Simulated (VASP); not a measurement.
# CsCl in VASP: one cell, several levels of theory, part 2 of 2

VASP 6.6.1, plane waves, PAW. The steps go on from the part before.

**3. Single point with r2SCAN**

Input file INCAR:

```
ENCUT = 520.000000
SIGMA = 0.010000
EDIFF = 1.00e-07
ALGO = Normal
METAGGA = R2SCAN
PREC = Accurate
IBRION = -1
ISIF = 2
ISMEAR = 0
NBANDS = 15
NELM = 120
NSW = 0
LASPH = .TRUE.
LCHARG = .FALSE.
LWAVE = .FALSE.
LREAL = .FALSE.
```

Input file KPOINTS:

```
KPOINTS created by Atomic Simulation Environment
0
Gamma
6 6 6
0 0 0
```

Input file KPOINTS_OPT:

```
special points
7
Reciprocal
0.0000000000 0.0000000000 0.0000000000 1
0.5000000000 0.0000000000 0.5000000000 1
0.6250000000 0.2500000000 0.6250000000 1
0.3750000000 0.3750000000 0.7500000000 1
0.5000000000 0.5000000000 0.5000000000 1
0.5000000000 0.2500000000 0.7500000000 1
0.0000000000 0.5000000000 0.5000000000 1
```

Input file POSCAR:

```
Cs Cl
 1.0000000000000000
     0.0000000000000000    3.4656735410000001    3.5020953324000001
     3.4656735410000001    0.0000000000000000    3.5020953324000001
     3.4656735410000001    3.4656735410000001    0.0000000000000000
 Cs  Cl
   1   1
Cartesian
  0.0000000000000000  0.0000000000000000  0.0000000000000000
  3.4656735409999997  3.4656735409999997  3.5020953324000001
```

Started as:

```bash
$ mpirun -np 1 vasp_std
```

Standard output, without the iteration lines:

```text
POSCAR found type information on POSCAR CsCl
 POSCAR found :  2 types and       2 ions
 -----------------------------------------------------------------------------
|                                                                             |
|                                                                             |
|     You enforced a specific xc type in the INCAR file but a different       |
|     I HOPE YOU KNOW WHAT YOU ARE DOING!                                     |
|                                                                             |
 -----------------------------------------------------------------------------

 LDA part: xc-table for (None), standard interpolation
 POSCAR, INCAR and KPOINTS ok, starting setup
 FFT: planning ... GRIDC
 FFT: planning ... GRID_SOFT
 FFT: planning ... GRID
 WAVECAR not read
 entering main loop
 Start KPOINTS_OPT (optional k-point list driver)
k-point batch [1-7\7]
```

OSZICAR:

```text
N       E                     dE             d eps       ncg     rms          rms(c)
DAV:   1     0.592959105305E+02    0.59296E+02   -0.65856E+03   900   0.914E+02
DAV:   2    -0.319463220476E+02   -0.91242E+02   -0.82348E+02  1322   0.158E+02
DAV:   3    -0.396063734933E+02   -0.76601E+01   -0.76230E+01  1187   0.511E+01
DAV:   4    -0.396849915315E+02   -0.78618E-01   -0.78606E-01  1096   0.612E+00
DAV:   5    -0.396859551830E+02   -0.96365E-03   -0.96362E-03  1236   0.707E-01    0.248E+00
DAV:   6    -0.355547993009E+02    0.41312E+01   -0.80257E-01  1061   0.666E+00    0.231E+00
DAV:   7    -0.354963468051E+02    0.58452E-01   -0.39136E-01  1159   0.328E+00    0.155E+00
DAV:   8    -0.355133995167E+02   -0.17053E-01   -0.54216E-02  1110   0.147E+00    0.392E-01
DAV:   9    -0.355138313145E+02   -0.43180E-03   -0.16339E-02  1047   0.823E-01    0.216E-01
DAV:  10    -0.355153293834E+02   -0.14981E-02   -0.47892E-03  1047   0.367E-01    0.111E-01
DAV:  11    -0.355152136459E+02    0.11574E-03   -0.10063E-03  1054   0.198E-01    0.194E-02
DAV:  12    -0.355152199160E+02   -0.62701E-05   -0.48720E-05  1061   0.501E-02    0.749E-03
DAV:  13    -0.355152198243E+02    0.91674E-07   -0.53131E-06  1033   0.162E-02    0.232E-03
DAV:  14    -0.355152195681E+02    0.25621E-06   -0.27479E-07  1122   0.425E-03    0.142E-03
DAV:  15    -0.355152195145E+02    0.53562E-07   -0.79989E-08   786   0.168E-03
   1 F= -.35515220E+02 E0= -.35515220E+02  d E =-.243499E-14
       N       E                     dE             ncg
DAV:   1     0.260761677128E+03   -0.29895E+04      210
DAV:   2    -0.424576784318E+03   -0.68534E+03      327
DAV:   3    -0.482504852359E+03   -0.57928E+02      280
DAV:   4    -0.483127694692E+03   -0.62284E+00      231
DAV:   5    -0.483134479913E+03   -0.67852E-02      273
DAV:   6    -0.483134609808E+03   -0.12989E-03      273
DAV:   7    -0.483134612656E+03   -0.28488E-05      280
DAV:   8    -0.483134612716E+03   -0.59382E-07      232
```

Parts of OUTCAR:

```text
k-points           NKPTS =     30   k-points in BZ     NKDIM =     30   number of bands    NBANDS=     15

   NELECT =      16.0000    total number of electrons

   dimension x,y,z NGX =    40 NGY =   40 NGZ =   36
   dimension x,y,z NGXF=    80 NGYF=   80 NGZF=   72

  energy-cutoff  :      520.00
  volume of cell :       84.13
      direct lattice vectors                 reciprocal lattice vectors
     0.000000000  3.465673541  3.502095332    -0.144272100  0.144272100  0.142771670
     3.465673541  0.000000000  3.502095332     0.144272100 -0.144272100  0.142771670
     3.465673541  3.465673541  0.000000000     0.144272100  0.144272100 -0.142771670

 k-points in reciprocal lattice and weights: KPOINTS created by Atomic Simulation Env
   0.00000000  0.00000000  0.00000000       0.005
   0.16666667  0.00000000  0.00000000       0.037
   0.33333333  0.00000000  0.00000000       0.037
   0.50000000  0.00000000  0.00000000       0.019
   0.16666667  0.16666667  0.00000000       0.009
   0.33333333  0.16666667  0.00000000       0.037
   0.50000000  0.16666667  0.00000000       0.037
  -0.33333333  0.16666667  0.00000000       0.037
[... 22 more k-points ...]

 E-fermi :  -1.7948

 k-point     1 :       0.0000    0.0000    0.0000
  band No.  band energies     occupation
      1     -21.2454      2.00000
      2     -14.3123      2.00000
      3      -7.5868      2.00000
      4      -7.5868      2.00000
      5      -7.5834      2.00000
      6      -1.9015      2.00000
      7      -1.8788      2.00000
      8      -1.8788      2.00000
      9       3.6731      0.00000
     10       5.6878      0.00000
     11       5.7463      0.00000
     12       5.7463      0.00000
     13       6.8036      0.00000
     14       6.8661      0.00000
     15       9.2595      0.00000

 k-point     2 :       0.1667    0.0000    0.0000
  band No.  band energies     occupation
      1     -21.2352      2.00000
      2     -14.3301      2.00000
      3      -7.6132      2.00000
      4      -7.5884      2.00000
      5      -7.5878      2.00000
      6      -2.0701      2.00000
      7      -1.9864      2.00000
      8      -1.9771      2.00000
      9       4.2503      0.00000
     10       5.5666      0.00000
     11       6.0310      0.00000
     12       6.0645      0.00000
     13       7.2123      0.00000
     14       7.2820      0.00000
     15      10.2648      0.00000

 k-point     3 :       0.3333    0.0000    0.0000
  band No.  band energies     occupation
      1     -21.2146      2.00000
      2     -14.3659      2.00000
      3      -7.6685      2.00000
      4      -7.5955      2.00000
      5      -7.5894      2.00000
      6      -2.3821      2.00000
      7      -2.1626      2.00000
      8      -2.1621      2.00000
      9       5.3443      0.00000
     10       5.7809      0.00000
     11       6.8846      0.00000
     12       6.9090      0.00000
     13       8.2633      0.00000
     14       8.3451      0.00000
     15      10.9304      0.00000

 k-point     4 :       0.5000    0.0000    0.0000
  band No.  band energies     occupation
      1     -21.2043      2.00000
      2     -14.3839      2.00000
      3      -7.6962      2.00000
      4      -7.5989      2.00000
      5      -7.5900      2.00000
      6      -2.5192      2.00000
      7      -2.2506      2.00000
      8      -2.2451      2.00000
      9       5.6038      0.00000
     10       6.4479      0.00000
     11       7.5422      0.00000
     12       7.5688      0.00000
     13       9.5621      0.00000
     14       9.6272      0.00000
     15       9.7793      0.00000

 k-point     5 :       0.1667    0.1667    0.0000
  band No.  band energies     occupation
      1     -21.2325      2.00000
      2     -14.3291      2.00000
      3      -7.6304      2.00000
      4      -7.6304      2.00000
      5      -7.5884      2.00000
      6      -2.2191      2.00000
      7      -1.8841      2.00000
      8      -1.8841      2.00000
      9       4.3385      0.00000
     10       5.0861      0.00000
     11       6.4031      0.00000
     12       6.4031      0.00000
     13       7.0776      0.00000
     14       7.5605      0.00000
     15      10.4989      0.00000

 k-point     6 :       0.3333    0.1667    0.0000
  band No.  band energies     occupation
      1     -21.2161      2.00000
      2     -14.3486      2.00000
      3      -7.6896      2.00000
      4      -7.6535      2.00000
      5      -7.6434      2.00000
      6      -2.3190      2.00000
      7      -2.0143      2.00000
      8      -1.9762      2.00000
      9       4.9527      0.00000
     10       5.2471      0.00000
     11       7.0640      0.00000
     12       7.2123      0.00000
     13       7.7158      0.00000
     14       8.2713      0.00000
     15      11.1087      0.00000

 k-point     7 :       0.5000    0.1667    0.0000
  band No.  band energies     occupation
      1     -21.2023      2.00000
      2     -14.3690      2.00000
      3      -7.7585      2.00000
      4      -7.6706      2.00000
      5      -7.6345      2.00000
      6      -2.3505      2.00000
      7      -2.1500      2.00000
      8      -2.1498      2.00000
      9       5.4013      0.00000
     10       6.0937      0.00000
     11       7.5221      0.00000
     12       7.8042      0.00000
     13       8.9727      0.00000
     14       9.0739      0.00000
     15       9.6502      0.00000

 k-point     8 :      -0.3333    0.1667    0.0000
  band No.  band energies     occupation
      1     -21.2050      2.00000
      2     -14.3699      2.00000
      3      -7.7556      2.00000
      4      -7.6548      2.00000
      5      -7.5916      2.00000
      6      -2.4254      2.00000
      7      -2.2358      2.00000
      8      -2.0178      2.00000
      9       5.5438      0.00000
     10       5.8794      0.00000
     11       7.1794      0.00000
     12       7.3064      0.00000
     13       8.8840      0.00000
     14       9.1058      0.00000
     15       9.9006      0.00000

 k-point     9 :      -0.1667    0.1667    0.0000
  band No.  band energies     occupation
      1     -21.2215      2.00000
      2     -14.3505      2.00000
      3      -7.6783      2.00000
      4      -7.6189      2.00000
      5      -7.5680      2.00000
      6      -2.3051      2.00000
      7      -2.1544      2.00000
      8      -1.9211      2.00000
      9       4.9232      0.00000
     10       5.3792      0.00000
     11       6.3526      0.00000
     12       6.8752      0.00000
     13       7.6368      0.00000
     14       8.1399      0.00000
     15      11.3260      0.00000

 k-point    10 :       0.3333    0.3333    0.0000
  band No.  band energies     occupation
      1     -21.2079      2.00000
      2     -14.3353      2.00000
      3      -7.8232      2.00000
      4      -7.7173      2.00000
      5      -7.7173      2.00000
      6      -2.1739      2.00000
      7      -1.8687      2.00000
      8      -1.8687      2.00000
      9       4.3248      0.00000
     10       5.5103      0.00000
     11       7.5852      0.00000
     12       8.0459      0.00000
     13       8.0459      0.00000
     14       8.1988      0.00000
     15      10.5557      0.00000

 k-point    11 :       0.5000    0.3333    0.0000
  band No.  band energies     occupation
      1     -21.1983      2.00000
      2     -14.3391      2.00000
      3      -7.9405      2.00000
      4      -7.7372      2.00000
      5      -7.7197      2.00000
      6      -2.0207      2.00000
      7      -1.9609      2.00000
      8      -1.9495      2.00000
      9       4.4562      0.00000
     10       6.3388      0.00000
     11       7.3677      0.00000
     12       8.1026      0.00000
     13       8.7145      0.00000
     14       9.0294      0.00000
     15       9.4477      0.00000

 k-point    12 :      -0.3333    0.3333    0.0000
  band No.  band energies     occupation
      1     -21.1968      2.00000
      2     -14.3564      2.00000
      3      -7.9051      2.00000
      4      -7.7113      2.00000
      5      -7.6581      2.00000
      6      -2.2617      2.00000
      7      -2.1299      2.00000
      8      -1.9088      2.00000
      9       5.2580      0.00000
     10       6.1552      0.00000
     11       7.1953      0.00000
     12       7.9652      0.00000
     13       8.5901      0.00000
     14       8.9908      0.00000
     15      10.7804      0.00000

[... the tables of k-points 13 to 30 left out ...]

  Total        0.2436157      0.2436157      0.0631391      0.0000000     -0.0000000      0.0000000
  in kB        4.6396217      4.6396217      1.2024742      0.0000000     -0.0000000      0.0000000
  external PRESSURE =       3.4939059 kB  Pullay stress =       0.0000000 kB

 POSITION                                       TOTAL-FORCE (eV/Angst)
 -----------------------------------------------------------------------------------
      0.00000      0.00000      0.00000         0.000000      0.000000      0.000000
      3.46567      3.46567      3.50210         0.000000      0.000000     -0.000000
 -----------------------------------------------------------------------------------
    total drift:                                0.000000     -0.000000      0.000000

  FREE ENERGIE OF THE ION-ELECTRON SYSTEM (eV)
  ---------------------------------------------------
  free  energy   TOTEN  =       -35.5152195145 eV

  energy  without entropy=      -35.5152195145  energy(sigma->0) =      -35.51521951
```

Hardware: 1 MPI rank of Intel Xeon Platinum 8488C, shared host.

The levels at the points of KPOINTS_OPT are read from vasprun.xml.

Near the gap, in eV above the top of the last filled band v; c is the band after it:

| point | v−1 | v | c | c+1 |
| --- | --- | --- | --- | --- |
| Γ | -0.03 | -0.03 | 5.52 | 7.53 |
| X | 0.00 | 0.00 | 5.87 | 8.17 |
| U | -0.19 | -0.02 | 6.61 | 8.43 |
| K | -0.19 | -0.05 | 6.63 | 8.43 |
| L | -0.41 | -0.40 | 7.45 | 8.29 |
| W | -0.05 | -0.03 | 7.33 | 7.34 |

Gap with r2SCAN: 5.52 eV, valence top at X, conduction bottom at Γ. Least direct gap: 5.55 eV. Pressure: 0.35 GPa; the forces vanish within 0.01 eV/Å.

**4. Results**

What follows sums up all 2 parts.

| level | gap (eV) | pressure (GPa) | unnamed code: gap (eV) | unnamed code: pressure (GPa) |
| --- | --- | --- | --- | --- |
| PBE | 4.96 | 0.75 | 4.97 | 0.73 |
| r2SCAN | 5.52 | 0.35 | 5.53 | 0.34 |

In words: The gap runs from 4.96 eV (PBE) to 5.52 eV (r2SCAN). Spin-orbit coupling is left out, though the cell holds Cs (Z = 55). The two programs agree on the gap within 0.02 eV, far less than the spread between functionals. Datasets and cutoffs are each program's own.

Wall times with 2 atoms in the input: PBE single point, 59 s; r2SCAN single point, 2.7 min. They ran on one MPI rank of Intel Xeon Platinum 8488C. This isn't a like-for-like benchmark. The machines were shared with other jobs.
